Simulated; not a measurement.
**WN2: from a guess to a relaxed structure**

Where does this trial cell of WN2 go when cell and atoms are let free?

Program: an electronic-structure code. Level of theory: DFT PBE, scalar-relativistic, plane waves, PAW. These are calculated values, not measurements.

**1. The structure to begin with**

It takes space group P-6m2 (No. 187, hexagonal). The conventional cell has a = 2.916 Å, b = 2.916 Å, c = 3.901 Å, α = 90.00°, β = 90.00°, γ = 120.00°. W (site symmetry -6m2) is surrounded by 6 N at 2.09 Å. N (site symmetry 3m) is surrounded by 1 N at 1.42 Å.

Structure file:

```
W N
1.0
     2.91641    0.00000    0.00000
    -1.45821    2.52569    0.00000
     0.00000    0.00000    3.90111
W N
1 2
Cartesian
  1.4582 0.8419 1.9506
  0.0000 0.0000 3.1921
  0.0000 0.0000 0.7090
```

The start is a polymorph listed in a database, not an invented cell.

**2. The guess as it stands, on a coarse mesh**

Input file input.yaml:

```yaml
crystal:
  lattice:
    - [2.91641171, 0.0, 0.0]
    - [-1.45820586, 2.52568663, 0.0]
    - [0.0, 0.0, 3.90110874]
  atoms:
    - { symbol: W, position: [0.66666667, 0.33333333, 0.5] }
    - { symbol: "N", position: [0.0, 0.0, 0.81824905] }
    - { symbol: "N", position: [0.0, 0.0, 0.18175095] }
basis:
  ecutwfc: 420
kpoints:
  mp_grid: { grid: [6, 6, 4] }
hamiltonian:
  xc: pbe
scf:
  occupations: { method: gaussian, width: 0.1 }
  lower_state_search: "off"
output:
  forces: true
  stress: true
  eigenvalues: true
```

Started as:

```console
> dft run input.yaml --threads 1 --pin off --max-ram 2560MiB --backend cpu --events-out ev --progress --plain --runs-dir out
```

Standard output (excerpt; [...] marks lines left out):

```text
[...]
SCF converged after 6 iterations
Free energy (F): -11153.612443 eV
[...]
E sigma→0 (E₀):  -11153.612443 eV
Fermi energy:    18.315723 eV
[...]
--- Forces (eV/Å), atoms counted from 1 ---
  atom   1  W     -0.00000000     0.00000000     0.00000000
  atom   2  N     -0.00000000     0.00000000     0.01296178
  atom   3  N     -0.00000000     0.00000000    -0.01296178
[...]
--- Stress (GPa, compression-positive) ---
        3.049716       0.000000       0.000000
        0.000000       3.049716       0.000000
        0.000000       0.000000       4.114054
  P = ⅓ Tr σ = 3.4045 GPa (34.045 kbar)
--- Band table (eV; the first three rows and the last of 21) ---
  k-point 0: bands = ["-57.0388", "-21.2785", "-21.0605", "-21.0605", "-3.0287", "5.6934", "6.4739", "11.5933", "11.5933", "15.5739", "15.5739", "16.5395", "19.0429", "19.0429", "21.2096", "21.9773"]
[...]
```

Wall time 0.9 s (1 thread of Arm Neoverse V2, shared host); peak memory 0.27 GiB.

Read-out: pressure 3.4 GPa, largest force 0.01 eV/Å, gap on this mesh 1.27 eV. The coarse relaxation is skipped.

**3. Relaxation on the finer mesh**

input.yaml: that of step 2 with these lines changed.

```diff
@@ -12,3 +12,3 @@
 kpoints:
-  mp_grid: { grid: [6, 6, 4] }
+  mp_grid: { grid: [12, 12, 8] }
 hamiltonian:
@@ -16,4 +16,3 @@
 scf:
-  occupations: { method: gaussian, width: 0.1 }
-  lower_state_search: "off"
+  occupations: { method: gaussian, width: 0.02 }
 output:
@@ -22 +21,10 @@
   eigenvalues: true
+  write_density: true
+  write_potential: true
+  elf: true
+  volumetric_format: npy
+relax:
+  adjacent_minimum: "off"
+  f_tol: 0.01
+  max_steps: 80
+  cell: { stress_tol: 0.05 }
```

Started as:

```console
> dft run input.yaml --threads 1 --pin off --max-ram 2560MiB --backend cpu --events-out ev --progress --plain --runs-dir out
```

Standard output:

```text
Warning: RAYON_NUM_THREADS=1 ignored (pool sized by the plan → 1); use --threads N
Engine: dft, aarch64-unknown-linux-gnu
Pseudopotentials: kind: paw
Pseudopotential: W, paw, valence charge 14, recommended cutoff 420 eV (normal), W.paw
Pseudopotential: N, paw, valence charge 5, recommended cutoff 420 eV (normal), N.paw
Functional definition: PBE
  parameter kappa = 0.804
  parameter beta = 0.06672455060314922
  exchange = pbe_x(kappa = kappa, mu = beta*pi^2/3)
  correlation = pbe_c(beta = beta)
Crystal: 3 atoms, lattice volume = 28.735 Å³
Basis set: ecut = 420 eV, 565 PW (Γ), exchange–correlation on 40×40×54 points (8 copies of the dense FFT grid, shifted against one another)
Bands: 16, of which v1, the nominal top of the filled ones, is band 12 counted from 1 (11 counted from 0)
Symmetry: 12 space group operations
Space group: P-6m2 (ITA 187), of the structure as read, at distance tolerance 3.1e-5 Å
k-points: 95 of 1152 (time reversal used)
Non-local potential: W, projectors of the file, l = 0: 3, l = 1: 2, l = 2: 2, l = 3: 1
Non-local potential: N, projectors of the file, l = 0: 2, l = 1: 2, l = 2: 1
PAW form: soft (Blöchl's): semilocal exchange-correlation on the pseudo side does not see the compensation charge
PAW one-centre angular grid: W, 590 points (default); XC on 64 Gauss nodes
PAW one-centre angular grid: N, 110 points (default); XC on 64 Gauss nodes
Initial density: superposition of atomic densities (neutral atoms: chi_scale 0, normalization atom), corrected by the library's trained network
Initial wavefunctions: pseudopotential atomic-orbital guess
Functional: x = pbe(κ = 0.804, μ = 0.2195149727645171), c = pbe(β = 0.06672455060314922)
SCF iter   1: F=—  HF=-11153.612147 eV  |F-HF|=—  |Δ(HF+E_count)|=         —  Δρ=1.05e-2  dr2=1.61e-2  ethr=1.77e-3  ⟨swp⟩=6.2  Hψ=8090  notcnv=0
preconditioner: auto → none  [insulator: Δε(μ)=1.134 eV  Ē_g=11.862 eV  σ=0.020 eV  W_gap=1.00  n_scr=8 (ndim 8)  ℏωp=27.7 eV  f_vac=0.001  D(μ)=0.00/eV (n_scr^D=0)  ε∞_Penn≈6.5]
SCF iter   2: F=—  HF=-11153.612374 eV  |F-HF|=—  |Δ(HF+E_count)|=   2.27e-4  Δρ=5.05e-3  dr2=2.85e-3  ethr=6.72e-5  ⟨swp⟩=2.0  Hψ=2667  notcnv=0
SCF iter   3: F=—  HF=-11153.613122 eV  |F-HF|=—  |Δ(HF+E_count)|=   7.48e-4  Δρ=5.75e-4  dr2=6.25e-5  ethr=1.19e-5  ⟨swp⟩=2.6  Hψ=2258  notcnv=0
SCF iter   4: F=—  HF=-11153.613115 eV  |F-HF|=—  |Δ(HF+E_count)|=   7.70e-6  Δρ=1.24e-4  dr2=1.16e-6  ethr=2.60e-7  ⟨swp⟩=2.0  Hψ=2203  notcnv=0
iter 5 did not close the SCF: its close was put off for the readings that it lacked (scf_convergence_deferred on its scf_iter line)
SCF iter   5: F=-11153.613116 eV  HF=-11153.613116 eV  |F-HF|=2.81e-8  |Δ(HF+E_count)|=   1.36e-6  Δρ=2.33e-5  dr2=4.10e-8  ethr=4.83e-9  ⟨swp⟩=2.0  Hψ=2546  notcnv=0
SCF iter   6: F=-11153.613116 eV  HF=-11153.613116 eV  |F-HF|=5.48e-10  |Δ(HF+E_count)|=   3.42e-8  Δρ=3.35e-6  dr2=1.19e-9  ethr=1.71e-10  ⟨swp⟩=6.9  Hψ=9744  notcnv=0
SCF 1 converged in 6 iterations: F = -11153.613116 eV  dr2 = 1.19e-9
relax step   1: F+E_penalty+E_count = -11153.61311605 eV  Δ(F+E_penalty+E_count) = +0.000e0 eV  max|allowed force component| = 3.824e-2 eV/Å  Δτ_max = 0.0000 Å  P = +3.343 GPa  Ω = 28.735 Å³  (6 SCF iters, dr2 threshold 1.00e-7 eV, accepted)
Crystal: 3 atoms, lattice volume = 29.046 Å³
Initial density: handed on by an earlier stage of this run
Initial wavefunctions: those handed on with the density
iter 1 solved again at ethr=4.56e-6 eV; its pass at ethr=3.10e-3 eV (dr2=1.10e-3 eV) is discarded
SCF iter   1: F=—  HF=-11153.614545 eV  |F-HF|=—  |Δ(HF+E_count)|=         —  Δρ=1.73e-3  dr2=8.71e-4  ethr=4.56e-6  ⟨swp⟩=2.0  Hψ=10221  notcnv=0
preconditioner: auto → none  [insulator: Δε(μ)=1.112 eV  Ē_g=11.774 eV  σ=0.020 eV  W_gap=1.00  n_scr=8 (ndim 8)  ℏωp=27.6 eV  f_vac=0.002  D(μ)=0.00/eV (n_scr^D=0)  ε∞_Penn≈6.5]
SCF iter   2: F=—  HF=-11153.614253 eV  |F-HF|=—  |Δ(HF+E_count)|=   2.92e-4  Δρ=4.60e-4  dr2=4.75e-5  ethr=3.63e-6  ⟨swp⟩=2.0  Hψ=2219  notcnv=0
SCF iter   3: F=—  HF=-11153.614236 eV  |F-HF|=—  |Δ(HF+E_count)|=   1.71e-5  Δρ=1.58e-4  dr2=4.26e-6  ethr=1.98e-7  ⟨swp⟩=2.7  Hψ=2373  notcnv=0
iter 4 did not close the SCF: its close was put off for the readings that it lacked (scf_convergence_deferred on its scf_iter line)
SCF iter   4: F=-11153.614237 eV  HF=-11153.614237 eV  |F-HF|=2.68e-8  |Δ(HF+E_count)|=   1.70e-6  Δρ=2.38e-5  dr2=9.18e-8  ethr=1.78e-8  ⟨swp⟩=2.7  Hψ=2318  notcnv=0
iter 5 did not close the SCF: its close was put off for the readings that it lacked (scf_convergence_deferred on its scf_iter line)
SCF iter   5: F=-11153.614237 eV  HF=-11153.614237 eV  |F-HF|=5.09e-10  |Δ(HF+E_count)|=   5.37e-8  Δρ=3.53e-6  dr2=1.76e-9  ethr=3.83e-10  ⟨swp⟩=2.5  Hψ=2585  notcnv=0
SCF iter   6: F=-11153.614237 eV  HF=-11153.614237 eV  |F-HF|=9.09e-12  |Δ(HF+E_count)|=   1.25e-9  Δρ=4.38e-7  dr2=2.09e-11  ethr=7.34e-12  ⟨swp⟩=5.9  Hψ=8742  notcnv=0
SCF 2 converged in 6 iterations: F = -11153.614237 eV  dr2 = 2.09e-11
relax step   2: F+E_penalty+E_count = -11153.61423733 eV  Δ(F+E_penalty+E_count) = -1.121e-3 eV  max|allowed force component| = 5.567e-2 eV/Å  Δτ_max = 0.0006 Å  P = -0.607 GPa  Ω = 29.046 Å³  energy of the carried Pulay correction = -1.298e-3 eV  (6 SCF iters, dr2 threshold 3.00e-7 eV, accepted)
Crystal: 3 atoms, lattice volume = 28.983 Å³
iter 1 solved again at ethr=1.13e-7 eV; its pass at ethr=3.10e-3 eV (dr2=2.70e-5 eV) is discarded
SCF iter   1: F=—  HF=-11153.614693 eV  |F-HF|=—  |Δ(HF+E_count)|=         —  Δρ=3.79e-4  dr2=3.57e-5  ethr=1.13e-7  ⟨swp⟩=3.1  Hψ=10591  notcnv=0
preconditioner: auto → none  [insulator: Δε(μ)=1.098 eV  Ē_g=11.787 eV  σ=0.020 eV  W_gap=1.00  n_scr=8 (ndim 8)  ℏωp=27.6 eV  f_vac=0.002  D(μ)=0.00/eV (n_scr^D=0)  ε∞_Penn≈6.5]
SCF iter   2: F=—  HF=-11153.614666 eV  |F-HF|=—  |Δ(HF+E_count)|=   2.69e-5  Δρ=1.65e-4  dr2=2.91e-6  ethr=1.13e-7  ⟨swp⟩=2.0  Hψ=2161  notcnv=0
iter 3 did not close the SCF: its close was put off for the readings that it lacked (scf_convergence_deferred on its scf_iter line)
SCF iter   3: F=-11153.614667 eV  HF=-11153.614666 eV  |F-HF|=9.33e-8  |Δ(HF+E_count)|=   4.22e-7  Δρ=4.93e-5  dr2=2.04e-7  ethr=1.21e-8  ⟨swp⟩=2.1  Hψ=2309  notcnv=0
iter 4 did not close the SCF: its close was put off for the readings that it lacked (scf_convergence_deferred on its scf_iter line)
SCF iter   4: F=-11153.614667 eV  HF=-11153.614667 eV  |F-HF|=3.14e-9  |Δ(HF+E_count)|=   1.16e-7  Δρ=5.68e-6  dr2=2.63e-9  ethr=8.51e-10  ⟨swp⟩=2.7  Hψ=2364  notcnv=0
iter 5 did not close the SCF: its close was put off for the readings that it lacked (scf_convergence_deferred on its scf_iter line)
SCF iter   5: F=-11153.614667 eV  HF=-11153.614667 eV  |F-HF|=6.73e-11  |Δ(HF+E_count)|=   3.62e-9  Δρ=7.75e-7  dr2=7.28e-11  ethr=1.10e-11  ⟨swp⟩=2.4  Hψ=2481  notcnv=0
SCF iter   6: F=-11153.614667 eV  HF=-11153.614667 eV  |F-HF|=1.27e-11  |Δ(HF+E_count)|=  9.46e-11  Δρ=8.29e-8  dr2=7.94e-13  ethr=1.00e-12  ⟨swp⟩=5.1  Hψ=7670  notcnv=0
SCF 3 converged in 6 iterations: F = -11153.614667 eV  dr2 = 7.94e-13
relax step   3: F+E_penalty+E_count = -11153.61466660 eV  Δ(F+E_penalty+E_count) = -4.293e-4 eV  max|allowed force component| = 3.389e-2 eV/Å  Δτ_max = 0.0005 Å  P = -0.038 GPa  Ω = 28.983 Å³  energy of the carried Pulay correction = -1.035e-3 eV  (6 SCF iters, dr2 threshold 3.00e-7 eV, accepted)
[... 12 lines left out ...]
relax step   4: F+E_penalty+E_count = -11153.61468189 eV  Δ(F+E_penalty+E_count) = -1.529e-5 eV  max|allowed force component| = 3.517e-2 eV/Å  Δτ_max = 0.0014 Å  P = +0.006 GPa  Ω = 28.987 Å³  energy of the carried Pulay correction = -1.055e-3 eV  (6 SCF iters, dr2 threshold 3.00e-7 eV, accepted)
[... 13 lines left out ...]
relax step   5: F+E_penalty+E_count = -11153.61471244 eV  Δ(F+E_penalty+E_count) = -3.055e-5 eV  max|allowed force component| = 6.595e-5 eV/Å  Δτ_max = 0.0005 Å  P = +0.015 GPa  Ω = 28.988 Å³  energy of the carried Pulay correction = -1.059e-3 eV  (6 SCF iters, dr2 threshold 2.88e-7 eV, accepted)
[... 15 lines left out ...]
relax step   6: F+E_penalty+E_count = -11153.61581416 eV  Δ(F+E_penalty+E_count) = -1.102e-3 eV  max|allowed force component| = 9.491e-5 eV/Å  Δτ_max = 0.0000 Å  P = +0.071 GPa  Ω = 28.988 Å³  stress off target by 1.42e-1 GPa  SCF on the basis re-selected at this cell (its energy is not comparable with the rows above)  (8 SCF iters)
[... 14 lines left out ...]
relax step   7: F+E_penalty+E_count = -11153.61577715 eV  Δ(F+E_penalty+E_count) = +3.700e-5 eV  max|allowed force component| = 6.953e-5 eV/Å  Δτ_max = 0.0001 Å  P = +0.003 GPa  Ω = 28.996 Å³  energy of the carried Pulay correction = -4.389e-5 eV  (6 SCF iters, accepted)
iter 1 solved again at ethr=1.64e-7 eV; its pass at ethr=3.10e-3 eV (dr2=3.94e-5 eV) is discarded
SCF iter   1: F=—  HF=-11153.615848 eV  |F-HF|=—  |Δ(HF+E_count)|=         —  Δρ=3.73e-6  dr2=6.34e-10  ethr=1.64e-7  ⟨swp⟩=3.5  Hψ=11741  notcnv=0
eigensolver tolerance schedule: the retry pair's looser diagonalisation over-reported the residual by 62130.76 of it (diagonalisation noise at an unbounded share of the residual, at the tolerance the schedule requests for it); recorded, not acted on — ethr = c·dr2/N_el stays at c = 1.0e-1
SCF iter   2: F=—  HF=-11153.615831 eV  |F-HF|=—  |Δ(HF+E_count)|=   1.74e-5  Δρ=2.30e-6  dr2=4.44e-10  ethr=2.64e-12  ⟨swp⟩=4.2  Hψ=4314  notcnv=0
SCF iter   3: F=—  HF=-11153.615831 eV  |F-HF|=—  |Δ(HF+E_count)|=  2.26e-10  Δρ=1.11e-6  dr2=6.28e-11  ethr=1.85e-12  ⟨swp⟩=2.1  Hψ=2177  notcnv=0
iter 4 did not close the SCF: its close was put off for the readings that it lacked (scf_convergence_deferred on its scf_iter line)
SCF iter   4: F=-11153.615831 eV  HF=-11153.615831 eV  |F-HF|=7.28e-12  |Δ(HF+E_count)|=  1.58e-10  Δρ=1.99e-7  dr2=6.77e-12  ethr=1.00e-12  ⟨swp⟩=2.2  Hψ=2137  notcnv=0
iter 5 did not close the SCF: its close was put off for the readings that it lacked (scf_convergence_deferred on its scf_iter line)
SCF iter   5: F=-11153.615831 eV  HF=-11153.615831 eV  |F-HF|=5.46e-12  |Δ(HF+E_count)|=    0.00e0  Δρ=9.24e-8  dr2=1.59e-12  ethr=1.00e-12  ⟨swp⟩=1.0  Hψ=1520  notcnv=0
iter 6 did not close the SCF: its close was put off for the readings that it lacked (scf_convergence_deferred on its scf_iter line)
SCF iter   6: F=-11153.615831 eV  HF=-11153.615831 eV  |F-HF|=0.00e0  |Δ(HF+E_count)|=  1.82e-12  Δρ=4.04e-8  dr2=2.50e-13  ethr=1.00e-12  ⟨swp⟩=1.0  Hψ=1520  notcnv=0
iter 7 did not close the SCF: its close was put off for the readings that it lacked (scf_convergence_deferred on its scf_iter line)
SCF iter   7: F=-11153.615831 eV  HF=-11153.615831 eV  |F-HF|=9.09e-12  |Δ(HF+E_count)|=  5.46e-12  Δρ=1.06e-8  dr2=1.97e-14  ethr=1.00e-12  ⟨swp⟩=1.0  Hψ=1520  notcnv=0
SCF iter   8: F=-11153.615831 eV  HF=-11153.615831 eV  |F-HF|=9.09e-12  |Δ(HF+E_count)|=    0.00e0  Δρ=6.13e-9  dr2=5.81e-15  ethr=1.00e-12  ⟨swp⟩=3.1  Hψ=4915  notcnv=0
SCF 8 converged in 8 iterations: F = -11153.615831 eV  dr2 = 5.81e-15
relax step   8: F+E_penalty+E_count = -11153.61583051 eV  Δ(F+E_penalty+E_count) = -5.335e-5 eV  max|allowed force component| = 8.246e-5 eV/Å  Δτ_max = 0.0000 Å  P = +0.005 GPa  Ω = 28.996 Å³  stress off target by 5.04e-3 GPa  SCF on the basis re-selected at this cell (its energy is not comparable with the rows above)  (8 SCF iters)
basis re-selected at this cell: Δ(F+E_penalty+E_count) = -5.335e-5 eV, ΔP = +0.001 GPa vs the last step (what re-selecting the basis moved, of the pressure what is left beyond the Pulay correction that the steps carried, after the strain that the cell walked since its last selection, with what the two solves' SCF thresholds leave and, on support functions, any second-order correction that the steps lacked; it is no measure of the basis error at this ecutwfc). This SCF's stress stands 5.04e-3 GPa from its target on what of the cell is left free (relax.cell.stress_tol is 5.00e-2 GPa) and its largest allowed force component is 8.25e-5 eV/Å (relax.f_tol is 1.00e-2 eV/Å): within both
SCF converged after 8 iterations
Free energy (F): -11153.615831 eV
Harris-Foulkes:  -11153.615831 eV  (|F-HF|=9.09e-12)
Internal energy: -11153.615831 eV  (E = F + TS)
E sigma→0 (E₀):  -11153.615831 eV
Fermi energy:    18.032022 eV
--- Per-component energies (eV) ---
  E_band       = -91.381190
  E_kinetic    = 714.416130
  E_local      = -1070.096298  (includes V_loc(G=0)·N_el)
  E_nonlocal   = 90.057386
  E_hartree    = 364.381499
  E_xc         = -387.158065
  E_vxc        = -391.682246  (∫ρ·V_xc dr)
  E_paw        = -8816.657579  (= ΣΔE_a)
  E_vpaw       = -162.839301  (= ΣTr[D̂ρ^β])
  E_aug_tail   = 0.000139  (compensation charges beyond the density's cutoff)
  E_ewald      = -2048.559042
  E_smearing   = -0.000000  (= −TS)
  E_closure    = -0.000000  (closes the sum)
  Σ components = -11153.615831   (vs F -11153.615831, Δ=0.00e0)
--- Forces (eV/Å), atoms counted from 1 ---
  atom   1  W      0.00000000    -0.00000000     0.00000000
  atom   2  N      0.00000000     0.00000000     0.00008246
  atom   3  N      0.00000000     0.00000000    -0.00008246
  max |Σ_I F_I| component: 2.96e-16 eV/Å
--- Stress (GPa, compression-positive) ---
        0.004437       0.000000       0.000000
        0.000000       0.004437       0.000000
        0.000000       0.000000       0.005037
  P = ⅓ Tr σ = 0.0046 GPa (0.046 kbar)
--- Band table (eV; the first three rows and the last of 95) ---
  k-point 0: bands = ["-57.2522", "-21.4780", "-21.2773", "-21.2773", "-3.1345", "5.5014", "6.3547", "11.4491", "11.4491", "15.3940", "15.3940", "16.3565", "18.8309", "18.8309", "20.9836", "21.7376"]
  k-point 1: bands = ["-57.2521", "-21.4833", "-21.2771", "-21.2771", "-3.0192", "4.3454", "7.6255", "11.5341", "11.5341", "15.0581", "15.0581", "16.2382", "19.1404", "19.1404", "21.0361", "21.6966"]
  k-point 2: bands = ["-57.2520", "-21.4962", "-21.2766", "-21.2766", "-2.7061", "3.0377", "9.2837", "11.7836", "11.7836", "14.3468", "14.3468", "15.7762", "19.6693", "19.6693", "21.2947", "21.6985"]
  k-point 94: bands = ["-57.1887", "-21.8899", "-21.7879", "-21.3230", "-1.7407", "3.9637", "8.7743", "10.1462", "11.4221", "13.7271", "13.8462", "17.4789", "19.0192", "19.2819", "21.8372", "23.0006"]
--- Relaxed structure (6 steps of the walk, 6 accepted, 2 SCFs on fresh bases) ---
  F+E_penalty+E_count = -11153.61583051 eV   max|allowed force component| = 8.246e-5 eV/Å   (the final SCF, on the basis selected at the relaxed cell)
  cell:  # Å, volume = 28.9964 Å³
    - [2.925319016218657, 2.895567998771708e-9, 0.0]
    - [-1.462659510616964, 2.533400580771275, 0.0]
    - [0.0, 0.0, 3.9126082860708222]
  atoms:
    - { symbol: W, position: [0.6666666666666666, 0.33333333333333326, 0.49999999999999994] }
    - { symbol: N, position: [-8.6350679716045e-17, 6.167905696957427e-17, 0.8182495061701595] }
    - { symbol: N, position: [-8.6350679716045e-17, 6.167905696957427e-17, 0.18175049382984038] }
```

Run time: 34 s. Hardware: 1 thread of Arm Neoverse V2, shared host; peak memory 0.35 GiB.

Step by step:

| step | energy from step 1 (eV/cell) | largest force component (eV/Å) | pressure (GPa) | volume (Å³) |
| --- | --- | --- | --- | --- |
| 1 | 0.0000 | 0.0382 | 3.34 | 28.74 |
| 2 | -0.0011 | 0.0557 | -0.61 | 29.05 |
| 3 | -0.0016 | 0.0339 | -0.04 | 28.98 |
| 4 | -0.0016 | 0.0352 | 0.01 | 28.99 |
| 5 | -0.0016 | 0.0001 | 0.01 | 28.99 |
| 6 | -0.0027 | 0.0001 | 0.07 | 28.99 |
| 7 | -0.0027 | 0.0001 | 0.00 | 29.00 |
| 8 | -0.0027 | 0.0001 | 0.00 | 29.00 |

Step 1 is the start. Steps 6, 8 each repeat the geometry before them on a plane-wave basis chosen anew, so the energy can jump there without any move.

|  | before | after | change |
| --- | --- | --- | --- |
| a (Å) | 2.916 | 2.925 | +0.3 % |
| b (Å) | 2.916 | 2.925 | +0.3 % |
| c (Å) | 3.901 | 3.913 | +0.3 % |
| volume (Å³/atom) | 9.58 | 9.67 | +0.9 % |
| shortest distance (Å) | 1.418 | 1.422 | +0.3 % |
| space group (0.01 Å) | P-6m2 | P-6m2 | same |

The run keeps the 12 symmetry operations of the start, so it could not have lowered the symmetry.

Density in a lattice plane of the grid's cell (edges 2.93 and 3.91 Å, at 0.000 of the third edge), which holds N.

Values in e/Å³, 12 rows by 8 columns:
```
2.80 1.95 0.64 0.19 0.10 0.19 0.64 1.95
3.38 3.01 1.00 0.29 0.16 0.29 1.00 3.01
3.31 2.71 1.01 0.37 0.24 0.37 1.01 2.71
1.60 1.23 0.67 0.45 0.43 0.45 0.67 1.23
0.53 0.49 0.49 0.73 0.96 0.73 0.49 0.49
0.30 0.32 0.46 0.99 1.41 0.99 0.46 0.32
0.53 0.49 0.49 0.73 0.96 0.73 0.49 0.49
1.60 1.23 0.67 0.45 0.43 0.45 0.67 1.23
3.31 2.71 1.01 0.37 0.24 0.37 1.01 2.71
3.38 3.01 1.00 0.29 0.16 0.29 1.00 3.01
2.80 1.95 0.64 0.19 0.10 0.19 0.64 1.95
2.07 1.29 0.44 0.14 0.07 0.14 0.44 1.29
```
Columns run along the first of these edges and rows up along the second, over one cell in 8 and 12 even steps from the bottom left corner. Atoms in the plane (fractional): N at (1.00, 0.82), N at (1.00, 0.18).

ELF in the same plane.

Ten even steps from '0' (0.03) to '9' (0.86):
```
888753200000235788
356776420002467765
015898631113689851
026899731113799862
357998631113689975
778986311011368987
777753211111235777
554322122222122345
111111234543211111
111112345554311111
111111234543211111
554322122222122345
777753211111235777
778986311011368987
357998631113689975
026899731113799862
015898631113689851
356776420002467765
888753200000235788
998642100000124689
```
Columns run along the first of these edges and rows up along the second, over one cell in 18 and 20 even steps from the bottom left corner. Atoms in the plane (fractional): N at (1.00, 0.82), N at (1.00, 0.18).

Both are smooth fields of the valence electrons: close to the nuclei they are not physical.

The highest ELF values outside the cores: 0.87 beside N, off the lines to its neighbours, 0.7 Å from N; 0.86 on the N–N line, 0.7 Å from N; 0.64 between the atoms, 1.7 Å from W.

**4. Results**

| quantity | value |
| --- | --- |
| symmetry at the end (tolerance 0.02 Å) | space group P-6m2 (No. 187) |
| conventional cell | a = 2.925 Å, b = 2.925 Å, c = 3.913 Å, α = 90.00°, β = 90.00°, γ = 120.00° |
| volume | 9.67 Å³/atom |
| energy over the elements (uncorrected; H, N, O, F and Cl as molecules) | -0.25 eV/atom |
| gap on the mesh | 1.11 eV |

In words: The space group P-6m2 (No. 187) is kept, and the volume per atom grows by 0.9 % from the first guess. A negative formation energy is needed for stability but isn't enough; other structures and compounds were not set against it here. No finished test with a distortion of lower symmetry is shown, so the end may be a saddle point. These runs have no spin-orbit coupling; with W it would split and shift bands.
